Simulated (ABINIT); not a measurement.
# HgTe (Coloradoite) (F-43m) in ABINIT: settings compared

The runs below take HgTe (Coloradoite) through equation of state, with PBE+D3, LDA.

All numbers are computed with ABINIT 10.8.3 (patched build); they aren't measurements. Logs are shortened: lines on timing, memory, paths and dates and some standing lists are left out, and cuts for length are marked. The log counts tension as positive stress, the text compression.

**Experimental background.**

A printed reference work, monograph reports, for a bulk crystal of HgTe: bulk modulus 43 GPa.

How close the calculation comes is told below.

**1. The crystal as given**

It takes space group F-43m (No. 216, cubic). Conventional cell: a = 6.429 Å, b = 6.429 Å, c = 6.429 Å, α = 90.00°, β = 90.00°, γ = 90.00°. Around Hg (site symmetry -43m) lie 4 Te at 2.78 Å. Te (site symmetry -43m) has 4 Hg at 2.78 Å as nearest neighbours.

**2. Equation of state, PBE+D3**

run.abi

```
# Datasets: one volume each
ndtset 7
getwfk -1
scalecart1 3*0.9795861087
scalecart2 3*0.9864848297
scalecart3 3*0.9932883884
scalecart4 3*1.0000000000
scalecart5 3*1.0066227096
scalecart6 3*1.0131594038
scalecart7 3*1.0196128224

# Pseudopotentials
pp_dirpath "./"
pseudos "Hg.GGA_PBE-JTH.xml, Te.GGA_PBE-JTH.xml"

# Structure
acell 3*1.0 Angstrom
rprim
     0.0000000000     3.2145000000     3.2145000000
     3.2145000000     0.0000000000     3.2145000000
     3.2145000000     3.2145000000     0.0000000000
ntypat 2
znucl 80 52
natom 2
typat 1 2
xred
     0.0000000000     0.0000000000     0.0000000000
     0.7500000000     0.7500000000     0.7500000000

# Plane-wave basis
ecut 20.0
pawecutdg 40.0

# k points
kptopt 1
ngkpt 7 7 7
nshiftk 1
shiftk 0.0 0.0 0.0

# Exchange and correlation
ixc 11
vdw_xc 6

# Bands and occupations
nband 13
occopt 3
tsmear 0.00183747

# SCF cycle
nstep 100
tolvrs 1.0e-9

# Output
iomode 3
prtwf 1
prtden 0
prteig 0
prtebands 0
```

Potentials or basis: JTH PAW PBE v2.0.

Launch:

```sh
$ abinit run.abi > log 2>&1
```

run.abo:

```text
.Version 10.8.3 of ABINIT
 DATASET    1 : space group F-4 3 m (#216); Bravais cF (face-center cubic)
================================================================================
 Values of the parameters that define the memory need for DATASET  1.
     intxc =       0    ionmov =       0      iscf =      17    lmnmax =      18
     lnmax =       6     mgfft =      36  mpssoang =       3    mqgrid =    3001
     natom =       2  nloc_mem =       2    nspden =       1   nspinor =       1
    nsppol =       1      nsym =      24    n1xccc =       1    ntypat =       2
    occopt =       3   xclevel =       2
       mpw =        1823          nfft =       46656          nkpt =          20
 PAW method is used; the additional fine FFT grid is defined by:
   mgfftf=        48    nfftf =    110592
================================================================================
================================================================================
[... 71 lines left out ...]
 DATASET    7 : space group F-4 3 m (#216); Bravais cF (face-center cubic)
================================================================================
 Values of the parameters that define the memory need for DATASET  7.
     intxc =       0    ionmov =       0      iscf =      17    lmnmax =      18
     lnmax =       6     mgfft =      36  mpssoang =       3    mqgrid =    3001
     natom =       2  nloc_mem =       2    nspden =       1   nspinor =       1
    nsppol =       1      nsym =      24    n1xccc =       1    ntypat =       2
    occopt =       3   xclevel =       2
       mpw =        2048          nfft =       46656          nkpt =          20
 PAW method is used; the additional fine FFT grid is defined by:
   mgfftf=        50    nfftf =    125000
================================================================================
================================================================================

--------------------------------------------------------------------------------
------------- Echo of variables that govern the present computation ------------
--------------------------------------------------------------------------------
 -outvars: echo values of preprocessed input variables --------
            acell      1.8897261259E+00  1.8897261259E+00  1.8897261259E+00 Bohr
              amu      2.00590000E+02  1.27600000E+02
             ecut      2.00000000E+01 Hartree
           getwfk          -1
              ixc          11
           jdtset        1    2    3    4    5    6    7
         kptrlatt        7    0    0      0    7    0      0    0    7
          kptrlen1     5.89071421E+01
          kptrlen2     5.93219948E+01
          kptrlen3     5.97311249E+01
          kptrlen4     6.01347258E+01
          kptrlen5     6.05329807E+01
          kptrlen6     6.09260630E+01
          kptrlen7     6.13141375E+01
            natom           2
            nband          13
           ndtset           7
            ngfft          36      36      36
          ngfftdg1         48      48      48
          ngfftdg2         50      50      50
          ngfftdg3         50      50      50
          ngfftdg4         50      50      50
          ngfftdg5         50      50      50
          ngfftdg6         50      50      50
          ngfftdg7         50      50      50
             nkpt          20
            nstep         100
             nsym          24
           ntypat           2
           occopt           3
        pawecutdg      4.00000000E+01 Hartree
         pawxcdev           0
           prtden           0
        prtebands           0
           prteig           0
            rprim1     0.0000000000E+00  3.1488795464E+00  3.1488795464E+00
                       3.1488795464E+00  0.0000000000E+00  3.1488795464E+00
                       3.1488795464E+00  3.1488795464E+00  0.0000000000E+00
            rprim2     0.0000000000E+00  3.1710554851E+00  3.1710554851E+00
                       3.1710554851E+00  0.0000000000E+00  3.1710554851E+00
                       3.1710554851E+00  3.1710554851E+00  0.0000000000E+00
            rprim3     0.0000000000E+00  3.1929255245E+00  3.1929255245E+00
                       3.1929255245E+00  0.0000000000E+00  3.1929255245E+00
                       3.1929255245E+00  3.1929255245E+00  0.0000000000E+00
            rprim4     0.0000000000E+00  3.2145000000E+00  3.2145000000E+00
                       3.2145000000E+00  0.0000000000E+00  3.2145000000E+00
                       3.2145000000E+00  3.2145000000E+00  0.0000000000E+00
            rprim5     0.0000000000E+00  3.2357887000E+00  3.2357887000E+00
                       3.2357887000E+00  0.0000000000E+00  3.2357887000E+00
                       3.2357887000E+00  3.2357887000E+00  0.0000000000E+00
            rprim6     0.0000000000E+00  3.2568009035E+00  3.2568009035E+00
                       3.2568009035E+00  0.0000000000E+00  3.2568009035E+00
                       3.2568009035E+00  3.2568009035E+00  0.0000000000E+00
            rprim7     0.0000000000E+00  3.2775454176E+00  3.2775454176E+00
                       3.2775454176E+00  0.0000000000E+00  3.2775454176E+00
                       3.2775454176E+00  3.2775454176E+00  0.0000000000E+00
          spgroup         216
           tolvrs      1.00000000E-09
           tsmear      1.83747000E-03 Hartree
            typat      1  2
           useylm           1
           vdw_xc           6
           xangst1     0.0000000000E+00  0.0000000000E+00  0.0000000000E+00
                       4.7233193196E+00  4.7233193196E+00  4.7233193196E+00
           xangst2     0.0000000000E+00  0.0000000000E+00  0.0000000000E+00
                       4.7565832276E+00  4.7565832276E+00  4.7565832276E+00
           xangst3     0.0000000000E+00  0.0000000000E+00  0.0000000000E+00
                       4.7893882868E+00  4.7893882868E+00  4.7893882868E+00
           xangst4     0.0000000000E+00  0.0000000000E+00  0.0000000000E+00
                       4.8217500000E+00  4.8217500000E+00  4.8217500000E+00
           xangst5     0.0000000000E+00  0.0000000000E+00  0.0000000000E+00
                       4.8536830500E+00  4.8536830500E+00  4.8536830500E+00
           xangst6     0.0000000000E+00  0.0000000000E+00  0.0000000000E+00
                       4.8852013553E+00  4.8852013553E+00  4.8852013553E+00
           xangst7     0.0000000000E+00  0.0000000000E+00  0.0000000000E+00
                       4.9163181264E+00  4.9163181264E+00  4.9163181264E+00
            xcart1     0.0000000000E+00  0.0000000000E+00  0.0000000000E+00
                       8.9257799193E+00  8.9257799193E+00  8.9257799193E+00
            xcart2     0.0000000000E+00  0.0000000000E+00  0.0000000000E+00
                       8.9886395953E+00  8.9886395953E+00  8.9886395953E+00
            xcart3     0.0000000000E+00  0.0000000000E+00  0.0000000000E+00
                       9.0506321726E+00  9.0506321726E+00  9.0506321726E+00
            xcart4     0.0000000000E+00  0.0000000000E+00  0.0000000000E+00
                       9.1117869476E+00  9.1117869476E+00  9.1117869476E+00
            xcart5     0.0000000000E+00  0.0000000000E+00  0.0000000000E+00
                       9.1721316665E+00  9.1721316665E+00  9.1721316665E+00
            xcart6     0.0000000000E+00  0.0000000000E+00  0.0000000000E+00
                       9.2316926314E+00  9.2316926314E+00  9.2316926314E+00
            xcart7     0.0000000000E+00  0.0000000000E+00  0.0000000000E+00
                       9.2904948067E+00  9.2904948067E+00  9.2904948067E+00
             xred      0.0000000000E+00  0.0000000000E+00  0.0000000000E+00
                       7.5000000000E-01  7.5000000000E-01  7.5000000000E-01
            znucl       80.00000   52.00000

================================================================================

 chkinp: Checking input parameters for consistency, jdtset=   1.

 chkinp: Checking input parameters for consistency, jdtset=   2.
[... 40 lines left out ...]
 getcut: wavevector=  0.0000  0.0000  0.0000  ngfft=  48  48  48
         ecut(hartree)=     40.000   => boxcut(ratio)=   2.00344

--- Pseudopotential description ------------------------------------------------
- pspini: atom type   1  psp file is ./Hg.GGA_PBE-JTH.xml
 Pseudopotential format is: paw10
 basis_size (lnmax)=  6 (lmn_size= 18), orbitals=   0   0   1   1   2   2
 Spheres core radius: rc_sph= 2.40020299
 Shapefunction is SIN type: shapef(r)=[sin(pi*r/rshp)/(pi*r/rshp)]**2
 Radius for shape functions =  2.25617906
 Compensation charge density is not taken into account in XC energy/potential

- pspini: atom type   2  psp file is ./Te.GGA_PBE-JTH.xml
 Pseudopotential format is: paw10
 basis_size (lnmax)=  4 (lmn_size=  8), orbitals=   0   0   1   1
 Spheres core radius: rc_sph= 2.31107438
 Shapefunction is SIN type: shapef(r)=[sin(pi*r/rshp)/(pi*r/rshp)]**2
 Radius for shape functions =  2.10488624
 Compensation charge density is not taken into account in XC energy/potential

   2.75286751E+03                                ecore*ucvol(ha*bohr**3)
--------------------------------------------------------------------------------

[... 1298 lines left out ...]
-Cartesian components of stress tensor (GPa)         [Pressure= -1.2277E-02 GPa]
- sigma(1 1)=  1.22774946E-02  sigma(3 2)=  0.00000000E+00
- sigma(2 2)=  1.22774946E-02  sigma(3 1)=  0.00000000E+00
- sigma(3 3)=  1.22774946E-02  sigma(2 1)=  0.00000000E+00

== END DATASET(S) ==============================================================
================================================================================

 -outvars: echo values of variables after computation  --------
            acell      1.8897261259E+00  1.8897261259E+00  1.8897261259E+00 Bohr
           etotal1    -5.0568313964E+01
           etotal2    -5.0570123242E+01
           etotal3    -5.0571512924E+01
           etotal4    -5.0572529826E+01
           etotal5    -5.0573217099E+01
           etotal6    -5.0573610063E+01
           etotal7    -5.0573742564E+01
            fcart1     5.3028031994E-31 -1.7676010665E-31 -1.7676010665E-31
                      -5.3028031994E-31  1.7676010665E-31  1.7676010665E-31
            fcart2    -0.0000000000E+00 -0.0000000000E+00 -0.0000000000E+00
                      -0.0000000000E+00 -0.0000000000E+00 -0.0000000000E+00
            fcart3    -0.0000000000E+00 -0.0000000000E+00 -0.0000000000E+00
                      -0.0000000000E+00 -0.0000000000E+00 -0.0000000000E+00
            fcart4    -5.1945523513E-31  1.7315174504E-31  8.6575872522E-31
                       5.1945523513E-31 -1.7315174504E-31 -8.6575872522E-31
            fcart5     1.7201255584E-31  1.7201255584E-31 -5.1603766752E-31
                      -1.7201255584E-31 -1.7201255584E-31  5.1603766752E-31
[... 38 lines left out ...]
                       0.0000000000E+00  0.0000000000E+00  0.0000000000E+00
           xangst1     0.0000000000E+00  0.0000000000E+00  0.0000000000E+00
                       4.7233193196E+00  4.7233193196E+00  4.7233193196E+00
           xangst2     0.0000000000E+00  0.0000000000E+00  0.0000000000E+00
                       4.7565832276E+00  4.7565832276E+00  4.7565832276E+00
           xangst3     0.0000000000E+00  0.0000000000E+00  0.0000000000E+00
                       4.7893882868E+00  4.7893882868E+00  4.7893882868E+00
           xangst4     0.0000000000E+00  0.0000000000E+00  0.0000000000E+00
                       4.8217500000E+00  4.8217500000E+00  4.8217500000E+00
           xangst5     0.0000000000E+00  0.0000000000E+00  0.0000000000E+00
                       4.8536830500E+00  4.8536830500E+00  4.8536830500E+00
           xangst6     0.0000000000E+00  0.0000000000E+00  0.0000000000E+00
                       4.8852013553E+00  4.8852013553E+00  4.8852013553E+00
           xangst7     0.0000000000E+00  0.0000000000E+00  0.0000000000E+00
                       4.9163181264E+00  4.9163181264E+00  4.9163181264E+00
             xred      0.0000000000E+00  0.0000000000E+00  0.0000000000E+00
                       7.5000000000E-01  7.5000000000E-01  7.5000000000E-01
 Calculation completed.
```

Wall time 2.8 min (1 thread of Arm Neoverse V1, shared host); peak memory 0.16 GiB.

Results:

- Equilibrium volume: 35.24 Å³/atom (rough: see the caveat)
- Bulk modulus: 40 GPa (rough)

Energy against volume, from the lowest point:
| volume (Å³/atom) | energy (meV/atom) |
| --- | --- |
| 31.223 | 73.86 |
| 31.887 | 49.24 |
| 32.551 | 30.34 |
| 33.215 | 16.50 |
| 33.880 | 7.15 |
| 34.544 | 1.80 |
| 35.208 | 0.00 |

Caveat: pressures at fixed basis lie under the slope of the energies; the minimum lies near or beyond the end of the volumes run.

**3. Equation of state, LDA**

Changes to run.abi since step 2:

```diff
@@ -1,2 +1 @@
-# Datasets: one volume each
 ndtset 7
@@ -11,7 +10,5 @@
 
-# Pseudopotentials
 pp_dirpath "./"
-pseudos "Hg.GGA_PBE-JTH.xml, Te.GGA_PBE-JTH.xml"
+pseudos "Hg.LDA_PW-JTH.xml, Te.LDA_PW-JTH.xml"
 
-# Structure
 acell 3*1.0 Angstrom
@@ -29,7 +26,5 @@
 
-# Plane-wave basis
-ecut 20.0
+ecut 544.227725 eV
 pawecutdg 40.0
 
-# k points
 kptopt 1
@@ -39,7 +34,4 @@
 
-# Exchange and correlation
-ixc 11
-vdw_xc 6
+ixc 7
 
-# Bands and occupations
 nband 13
@@ -48,3 +40,2 @@
 
-# SCF cycle
 nstep 100
@@ -52,3 +43,2 @@
 
-# Output
 iomode 3
@@ -58 +48,2 @@
 prtebands 0
+enunit 1
```

Potentials or basis: JTH PAW LDA v2.0.

Launch:

```sh
$ abinit run.abi > log 2>&1
```

It took 2.8 min on 1 thread of Arm Neoverse V1, shared host; peak memory 0.15 GiB.

It converged, with:

```yaml
Equilibrium_volume: 33.51 Å³/atom
Bulk_modulus: 48 GPa
Pressure_derivative_of_the_bulk_modulus: 5.2
```

Energy against volume, from the lowest point:
| volume (Å³/atom) | energy (meV/atom) |
| --- | --- |
| 31.223 | 26.62 |
| 31.887 | 12.64 |
| 32.551 | 3.97 |
| 33.215 | 0.00 |
| 33.880 | 0.18 |
| 34.544 | 4.04 |
| 35.208 | 11.16 |

Caveat: pressures at fixed basis lie under the slope of the energies. Spin-orbit coupling is left out, which matters for the levels of Hg, Te.

**4. Comparison with measurements**

Step 3. A measured bulk modulus of HgTe is 43 GPa (a printed reference work, monograph); the calculated 48 GPa misses it by +11.2 %. The fit is for a static lattice scaled at fixed shape and fixed fractional positions.
